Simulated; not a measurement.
# TiAu (Pm-3m): relaxation of cell and atoms with PBEsol+D4

Aim: the relaxation of cell and atoms of TiAu with PBEsol+D4.

Everything below comes from runs of the program. Logs are shortened: lines on timing, memory, paths and dates and some standing lists are left out, and cuts for length are marked.

### Step 1. The cell of the first run

It takes space group Pm-3m (No. 221, cubic). The conventional cell has a = 3.339 Å, b = 3.339 Å, c = 3.339 Å, α = 90.00°, β = 90.00°, γ = 90.00°. Au (site symmetry m-3m) is surrounded by 8 Ti at 2.89 Å. Around Ti (site symmetry m-3m) lie 8 Au at 2.89 Å.

Measurements of this composition are mostly on another form, of space group No. 51.

### Step 2. Relaxation of cell and atoms, PBEsol+D4, spin-orbit coupling, no magnetisation (volume scaled by 1.08)

Input file input.yaml:

```yaml
crystal:
  lattice:
    - [3.33855704, 0.0, 0.0]
    - [0.0, 3.33855704, 0.0]
    - [0.0, 0.0, 3.33855704]
  atoms:
    - { symbol: Au, position: [0.0, 0.0, 0.0] }
    - { symbol: Ti, position: [0.5, 0.5, 0.5] }
kpoints:
  mp_grid: { grid: [6, 6, 6] }
scf:
  occupations: { method: fermi_dirac, width: 0.05 }
hamiltonian:
  xc: pbesol
  dispersion: d4
  pseudopotentials: { kind: all_electron, lapw: { basis_error: 0.001 } }
magnetization:
  noncollinear: true
  spin_orbit: true
output:
  forces: true
  stress: true
relax:
  f_tol: 0.005
  max_steps: 60
  cell: {}
```

Potentials or basis: all-electron LAPW, relativistic spinors.

On the command line:

```
> dft run input.yaml --threads 1 --pin off --max-ram 3072MiB --backend cpu --events-out ev --progress --plain --runs-dir out
```

The program printed:

```text
Warning: RAYON_NUM_THREADS=1 ignored (pool sized by the plan → 1); use --threads N
The last accepted step is kept in <dir> (removed where the run ends without a failure and the disk answers)
LAPW: plane waves up to 8.067 Å⁻¹, error target 1.0e-3 eV per atom; Dirac's equation on spinors; Ti in spheres of 1.362 Å, 12 of its electrons in bands; Au in spheres of 1.442 Å, 43 of its electrons in bands (how accurate: hamiltonian.pseudopotentials.lapw.basis_error, Limitations)
Engine: dft, x86_64-unknown-linux-gnu
Pseudopotentials: kind: all_electron
Pseudopotential: Au, LAPW, valence charge 43, lapw/all_electron/dirac/gaussian/Au, Dirac's equation, gaussian nucleus
Pseudopotential: Ti, LAPW, valence charge 12, lapw/all_electron/dirac/gaussian/Ti, Dirac's equation, gaussian nucleus
Functional definition: PBEsol
  exchange = pbesol_x
  correlation = pbesol_c
non-collinear run that drives no moment, with spin-orbit: no starting moment large enough to seed its density (crystal.atoms[].spin), no starting occupations that ask for one, no magnetisation constraint and no magnetic field, so the semilocal B_xc is pinned to zero
Crystal: 2 atoms, lattice volume = 37.211 Å³
Basis set: ecut = 247.94014578977328 eV, 341 PW (Γ), exchange–correlation at level 2
Bands: 66, of which v1, the nominal top of the filled ones, is band 55 counted from 1 (54 counted from 0)
Symmetry: 48 space group operations + 48 with time reversal
Magnetic group: BNS 221.93 (UNI 1595), of the structure as read, at distance tolerance 3.3e-5 Å
k-points: 20 of 216
Non-local potential: Au, projectors of the file, none
Non-local potential: Ti, projectors of the file, none
Initial density: superposition of atomic densities (chi_scale 0.1, normalization cell, long waves kept (reshape's long-wave potential 0.00 eV rms))
Initial wavefunctions: plane waves of lowest kinetic energy (no species holds an atomic orbital)
Functional: x = pbesol(κ = 0.804, μ = 0.12345679012345678), c = pbesol(β = 0.046)
iter 1 solved again at ethr=2.14e-3 eV; its pass at ethr=1.00e-1 eV (dr2=1.18e0 eV) is discarded
SCF iter   1: F=—  HF=-541279.695809 eV  |F-HF|=—  |Δ(HF+E_count)|=         —  Δρ=4.67e-2  dr2=1.18e0  dr2_m=0.00e0 (ungated)  ethr=2.14e-3  |M|=0.00e0 ∫|m|=0.00e0 μB  β_m=0.30  ⟨swp⟩=2.0  Hψ=8524  notcnv=0
preconditioner: auto → Kerker (q_TF=auto, 2.912 Å⁻¹)  [metal: Δε(μ)=0.031 eV  Ē_g=5.757 eV  σ=0.050 eV  W_gap=0.15  n_scr=18 (ndim 8)  ℏωp=23.6 eV  f_vac=0.000  D(μ)=4.11/eV (n_scr^D=56)]
spin=Noncollinear: Kerker preconditioning applied to the charge; magnetization (m_x, m_y, m_z) channels mix plain (no charge-response kernel on spin).
SCF iter   2: F=—  HF=-541278.591274 eV  |F-HF|=—  |Δ(HF+E_count)|=    1.10e0  Δρ=2.15e-2  dr2=2.35e-1  dr2_m=0.00e0 (ungated)  ethr=2.14e-3  |M|=0.00e0 ∫|m|=0.00e0 μB  β_m=0.29  ⟨swp⟩=2.0  Hψ=3958  notcnv=0
preconditioner: auto → Resta (q_TF=auto, 2.912 Å⁻¹)  ε∞=13.3  [insulator: Δε(μ)=0.168 eV  Ē_g=6.730 eV  σ=0.050 eV  W_gap=0.65  n_scr=18 (ndim 8)  ℏωp=23.6 eV  f_vac=0.000  D(μ)=2.25/eV (n_scr^D=26)  ε∞_Penn≈13.3]
spin=Noncollinear: Resta preconditioning applied to the charge; magnetization (m_x, m_y, m_z) channels mix plain (no charge-response kernel on spin).
SCF iter   3: F=—  HF=-541278.420701 eV  |F-HF|=—  |Δ(HF+E_count)|=   1.71e-1  Δρ=1.08e-2  dr2=3.84e-2  dr2_m=0.00e0 (ungated)  ethr=4.27e-4  |M|=0.00e0 ∫|m|=0.00e0 μB  β_m=0.33  ⟨swp⟩=2.0  Hψ=4150  notcnv=0
SCF iter   4: F=—  HF=-541278.397549 eV  |F-HF|=—  |Δ(HF+E_count)|=         —  Δρ=6.68e-3  dr2=1.61e-2  dr2_m=0.00e0 (ungated)  ethr=6.99e-5  |M|=0.00e0 ∫|m|=0.00e0 μB  β_m=0.52  ⟨swp⟩=2.0  Hψ=3970  notcnv=0
the basis was enlarged: its passes take 2.9 MiB over the memory plan, 1 of 1 planned eigensolver slots
SCF iter   5: F=—  HF=-541278.394172 eV  |F-HF|=—  |Δ(HF+E_count)|=   3.38e-3  Δρ=2.85e-3  dr2=3.62e-3  dr2_m=0.00e0 (ungated)  ethr=2.93e-5  |M|=0.00e0 ∫|m|=0.00e0 μB  β_m=0.62  ⟨swp⟩=2.0  Hψ=3938  notcnv=0
SCF iter   6: F=—  HF=-541278.394288 eV  |F-HF|=—  |Δ(HF+E_count)|=   1.16e-4  Δρ=9.59e-4  dr2=4.39e-4  dr2_m=0.00e0 (ungated)  ethr=6.58e-6  |M|=0.00e0 ∫|m|=0.00e0 μB  β_m=0.81  ⟨swp⟩=2.0  Hψ=3960  notcnv=0
SCF iter   7: F=—  HF=-541278.394366 eV  |F-HF|=—  |Δ(HF+E_count)|=   7.84e-5  Δρ=3.00e-4  dr2=6.36e-5  dr2_m=0.00e0 (ungated)  ethr=7.99e-7  |M|=0.00e0 ∫|m|=0.00e0 μB  β_m=0.90  ⟨swp⟩=2.0  Hψ=3960  notcnv=0
iter 8 solved again at ethr=7.32e-9 eV; its pass at ethr=1.16e-7 eV (dr2=4.02e-6 eV) is discarded
SCF iter   8: F=—  HF=-541278.394344 eV  |F-HF|=—  |Δ(HF+E_count)|=   2.25e-5  Δρ=7.26e-5  dr2=4.02e-6  dr2_m=0.00e0 (ungated)  ethr=7.32e-9  |M|=0.00e0 ∫|m|=0.00e0 μB  β_m=0.92  ⟨swp⟩=2.0  Hψ=6692  notcnv=0
SCF iter   9: F=—  HF=-541278.394343 eV  |F-HF|=—  |Δ(HF+E_count)|=   1.10e-6  Δρ=1.08e-5  dr2=2.24e-8  dr2_m=0.00e0 (ungated)  ethr=7.31e-9  |M|=0.00e0 ∫|m|=0.00e0 μB  β_m=0.96  ⟨swp⟩=2.0  Hψ=3960  notcnv=0
[... 22 lines left out ...]
Crystal: 2 atoms, lattice volume = 32.870 Å³
Basis set: ecut = 269.31940184536336 eV, 341 PW (Γ), exchange–correlation at level 2
[... 14 lines left out ...]
Crystal: 2 atoms, lattice volume = 32.693 Å³
Basis set: ecut = 270.29039957661655 eV, 341 PW (Γ), exchange–correlation at level 2
iter 1 solved again at ethr=2.84e-7 eV; its pass at ethr=1.00e-1 eV (dr2=1.56e-4 eV) is discarded
SCF iter   1: F=—  HF=-541278.652490 eV  |F-HF|=—  |Δ(HF+E_count)|=         —  Δρ=4.65e-4  dr2=1.44e-4  dr2_m=0.00e0 (ungated)  ethr=2.84e-7  |M|=0.00e0 ∫|m|=0.00e0 μB  β_m=0.30  ⟨swp⟩=4.0  Hψ=6514  notcnv=0
preconditioner: auto → Kerker (q_TF=auto, 2.975 Å⁻¹)  [metal: Δε(μ)=0.038 eV  Ē_g=7.200 eV  σ=0.050 eV  W_gap=0.19  n_scr=18 (ndim 8)  ℏωp=25.2 eV  f_vac=0.000  D(μ)=3.36/eV (n_scr^D=32)]
spin=Noncollinear: Kerker preconditioning applied to the charge; magnetization (m_x, m_y, m_z) channels mix plain (no charge-response kernel on spin).
iter 2 solved again at ethr=1.27e-8 eV; its pass at ethr=2.61e-7 eV (dr2=6.98e-6 eV) is discarded
SCF iter   2: F=—  HF=-541278.652447 eV  |F-HF|=—  |Δ(HF+E_count)|=   4.30e-5  Δρ=1.03e-4  dr2=6.97e-6  dr2_m=0.00e0 (ungated)  ethr=1.27e-8  |M|=0.00e0 ∫|m|=0.00e0 μB  β_m=0.29  ⟨swp⟩=2.0  Hψ=6662  notcnv=0
SCF iter   3: F=—  HF=-541278.652446 eV  |F-HF|=—  |Δ(HF+E_count)|=   1.54e-6  Δρ=1.41e-4  dr2=1.41e-5  dr2_m=0.00e0 (ungated)  ethr=1.27e-8  |M|=0.00e0 ∫|m|=0.00e0 μB  β_m=0.48  ⟨swp⟩=2.0  Hψ=3934  notcnv=0
SCF iter   4: F=—  HF=-541278.652442 eV  |F-HF|=—  |Δ(HF+E_count)|=   3.06e-6  Δρ=5.11e-5  dr2=1.94e-6  dr2_m=0.00e0 (ungated)  ethr=1.27e-8  |M|=0.00e0 ∫|m|=0.00e0 μB  β_m=0.48  ⟨swp⟩=2.0  Hψ=3934  notcnv=0
SCF iter   5: F=—  HF=-541278.652442 eV  |F-HF|=—  |Δ(HF+E_count)|=   4.76e-7  Δρ=2.30e-5  dr2=2.71e-7  dr2_m=0.00e0 (ungated)  ethr=3.53e-9  |M|=0.00e0 ∫|m|=0.00e0 μB  β_m=0.73  ⟨swp⟩=2.0  Hψ=3934  notcnv=0
SCF iter   6: F=-541278.652442 eV  HF=-541278.652442 eV  |F-HF|=2.00e-8  |Δ(HF+E_count)|=   2.97e-8  Δρ=6.36e-6  dr2=2.16e-8  dr2_m=0.00e0 (ungated)  ethr=4.92e-10  |M|=0.00e0 ∫|m|=0.00e0 μB  ⟨swp⟩=2.0  Hψ=3934  notcnv=0
SCF 4 converged in 6 iterations: F = -541278.652442 eV  dr2 = 2.16e-8
relax step   4: F+E_penalty+E_count = -541278.65244198 eV  Δ(F+E_penalty+E_count) = -5.123e-4 eV  max|allowed force component| = 4.207e-29 eV/Å  Δτ_max = 0.0000 Å  P = -0.011 GPa  Ω = 32.693 Å³  (6 SCF iters, accepted)
iter 1 solved again at ethr=1.55e-11 eV; its pass at ethr=1.00e-1 eV (dr2=8.52e-9 eV) is discarded
SCF iter   1: F=—  HF=-541278.652442 eV  |F-HF|=—  |Δ(HF+E_count)|=         —  Δρ=3.55e-6  dr2=7.64e-9  dr2_m=0.00e0 (ungated)  ethr=1.93e-11 (applied; sched 1.55e-11)  |M|=0.00e0 ∫|m|=0.00e0 μB  β_m=0.30  ⟨swp⟩=5.9  Hψ=8098  notcnv=0  reapply=3
preconditioner: auto → Kerker (q_TF=auto, 2.975 Å⁻¹)  [metal: Δε(μ)=0.045 eV  Ē_g=7.208 eV  σ=0.050 eV  W_gap=0.22  n_scr=18 (ndim 8)  ℏωp=25.2 eV  f_vac=0.000  D(μ)=3.32/eV (n_scr^D=32)]
spin=Noncollinear: Kerker preconditioning applied to the charge; magnetization (m_x, m_y, m_z) channels mix plain (no charge-response kernel on spin).
iter 2 solved again at ethr=1.00e-12 eV; its pass at ethr=1.39e-11 eV (dr2=1.22e-10 eV) is discarded
SCF iter   2: F=-541278.652442 eV  HF=-541278.652442 eV  |F-HF|=5.82e-10  |Δ(HF+E_count)|=   4.42e-9  Δρ=8.55e-7  dr2=1.22e-10  dr2_m=0.00e0 (ungated)  ethr=9.73e-12 (applied; sched 1.00e-12)  |M|=0.00e0 ∫|m|=0.00e0 μB  ⟨swp⟩=2.0  Hψ=6667  notcnv=0
SCF 5 converged in 2 iterations: F = -541278.652442 eV  dr2 = 1.22e-10
relax step   5: F+E_penalty+E_count = -541278.65244187 eV  Δ(F+E_penalty+E_count) = +1.175e-7 eV  max|allowed force component| = 2.006e-26 eV/Å  Δτ_max = 0.0000 Å  P = -0.010 GPa  Ω = 32.693 Å³  stress off target by 1.02e-2 GPa  SCF on the basis re-selected at this cell (its energy is not comparable with the rows above)  (2 SCF iters)
basis re-selected at this cell: Δ(F+E_penalty+E_count) = +1.175e-7 eV, ΔP = +0.001 GPa vs the last step (what re-selecting the basis moved, after the strain that the cell walked since its last selection, with what the two solves' SCF thresholds leave and, on support functions, any second-order correction that the steps lacked; it is no measure of the basis error at this ecutwfc). This SCF's stress stands 1.02e-2 GPa from its target on what of the cell is left free (relax.cell.stress_tol is 5.00e-2 GPa) and its largest allowed force component is 2.01e-26 eV/Å (relax.f_tol is 5.00e-3 eV/Å): within both
SCF converged after 2 iterations
Magnetization: |M| = 0.0000 μB,  M = (+0.0000, +0.0000, +0.0000) μB
Absolute magnetization: 0.0000 μB (∫|m|)
  site 0: m = (+0.0000, +0.0000, +0.0000) μB, |m| = 0.0000 μB  (R = 1.38 Å)
  site 1: m = (+0.0000, +0.0000, +0.0000) μB, |m| = 0.0000 μB  (R = 1.30 Å)
Free energy (F): -541278.652442 eV
Harris-Foulkes:  -541278.652442 eV  (|F-HF|=5.82e-10)
Internal energy: -541278.625372 eV  (E = F + TS)
E sigma→0 (E₀):  -541278.638907 eV
Entropy (-TS):   -0.027070 eV (-13.535 meV/atom)
Fermi energy:    20.922934 eV
--- Per-component energies (eV) ---
  E_band       = -4134.722156
  E_kinetic    = 618149.639993
  E_xc         = -10923.526528
  E_electrostatic = -1148504.222256  (all electrons and nuclei)
  E_disp       = -0.516580  (pairwise vdW)
  E_smearing   = -0.027070  (= −TS)
  E_closure    = 0.000000  (closes the sum)
  E_atoms      = -541266.056891  (free atoms, spherical and without spin; not in F)
  Σ components = -541278.652442   (vs F -541278.652442, Δ=0.00e0)
  Basis errors (estimates in eV, not in F): energy 2.3e-4 per atom: plane waves 2.0e-4 (1.1e-4 summed), levels above the bands 1.9e-45, relativity 8.3e-8, radial functions 3.6e-5, core shells 5.0e-7; eigenvalues (radial functions only) 6.3e-7; not estimated: angular momenta, meshes, grids; target (lapw.basis_error) 1.0e-3; muffin-tin radii Ti 1.305 Å, Au 1.382 Å
--- Forces (eV/Å), atoms counted from 1 ---
  atom   1  Au     0.00000000     0.00000000     0.00000000
  atom   2  Ti    -0.00000000     0.00000000    -0.00000000
  max |Σ_I F_I| component: 3.10e-26 eV/Å
--- Stress (GPa, compression-positive) ---
       -0.010168      -0.000000      -0.000000
       -0.000000      -0.010168      -0.000000
       -0.000000      -0.000000      -0.010168
  P = ⅓ Tr σ = -0.0102 GPa (-0.102 kbar)
--- Relaxed structure (4 steps of the walk, 4 accepted, 1 SCFs on fresh bases) ---
  F+E_penalty+E_count = -541278.65244187 eV   max|allowed force component| = 2.006e-26 eV/Å   (the final SCF, on the basis selected at the relaxed cell)
  cell:  # Å, volume = 32.6927 Å³
    - [3.1975468514799394, 1.0672861775145933e-33, -5.858036914177842e-34]
    - [1.4524721663920406e-33, 3.197546851479939, -2.5679065925163143e-34]
    - [-5.216060266048763e-34, -1.2839532962581572e-34, 3.1975468514799394]
  atoms:
    - { symbol: Au, position: [1.2306665720546951e-33, -1.5383332150683253e-34, 1.5383332150684125e-34] }
    - { symbol: Ti, position: [0.5, 0.5, 0.5] }
```

Run time: 4.3 min. Hardware: 1 thread of Intel Xeon at 2.70GHz, shared host; peak memory 0.54 GiB.

Results:

```yaml
Free_energy: -541278.6524 eV
Relaxed_volume: 16.35 Å³/atom
Relaxed_cell: a = 3.198 Å, b = 3.198 Å, c = 3.198 Å, α = 90.00°, β = 90.00°, γ = 90.00°
Space_group_after_relaxing_to_0.05_Å: Pm-3m (No. 221)
Energy_gained_by_relaxing: 129.0 meV/atom
Ionic_steps: 5
Pressure_after_relaxing: 0.0 GPa
```

The path:
| step | energy change (eV) | largest force (eV/Å) | volume (Å³) |
| --- | --- | --- | --- |
| 1 | 0.0000 | 0.0000 | 37.21 |
| 2 | -0.2507 | 0.0000 | 32.03 |
| 3 | -0.2576 | 0.0000 | 32.87 |
| 4 | -0.2581 | 0.0000 | 32.69 |
| 5 | -0.2581 | 0.0000 | 32.69 |

Final structure:
```xyz
2
Lattice="3.1975 0.0000 0.0000 0.0000 3.1975 0.0000 0.0000 0.0000 3.1975" Properties=species:S:1:pos:R:3 pbc="T T T"
Au    0.0000    0.0000    0.0000
Ti    1.5988    1.5988    1.5988
```

Caveat: the k mesh is thin for a metal, which can move the energy by tens of meV per atom.
